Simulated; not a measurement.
LaIn3:

```
CELL_PARAMETERS angstrom
4.77405 0.00000 0.00000
0.00000 4.77405 0.00000
0.00000 0.00000 4.77405
ATOMIC_POSITIONS crystal
La 0.00000 0.00000 0.00000
In 0.50000 0.50000 0.00000
In 0.00000 0.50000 0.50000
In 0.50000 0.00000 0.50000
```

The cell comes from a database or a generator and needn't be the stable form of this composition.

Program: an electronic-structure code. Alike in all runs: task band structure; potentials or basis all-electron LAPW, scalar-relativistic; no spin polarisation; cell as given; k mesh 6 × 6 × 6; smearing fermi-dirac 0.05 eV; basis error allowed 0.002 eV/atom.

Order these runs on this cell by their pressure, lowest first.
A. level r2SCAN; cutoff (eV) 149
B. level PBEsol; cutoff (eV) 149
C. level LDA; cutoff (eV) 150

C (-3.9 GPa), B (-2.2 GPa), A (-0.1 GPa).

Not every run made on this cell is shown here.

Wall-clock times with 4 atoms in the input: LDA band structure, 8.1 s; PBEsol band structure, 8.2 s; r2SCAN band structure, 10 s. They ran on 4 threads of Arm Neoverse V1. This isn't a like-for-like benchmark. The hosts were shared with other jobs. The program was a development build.
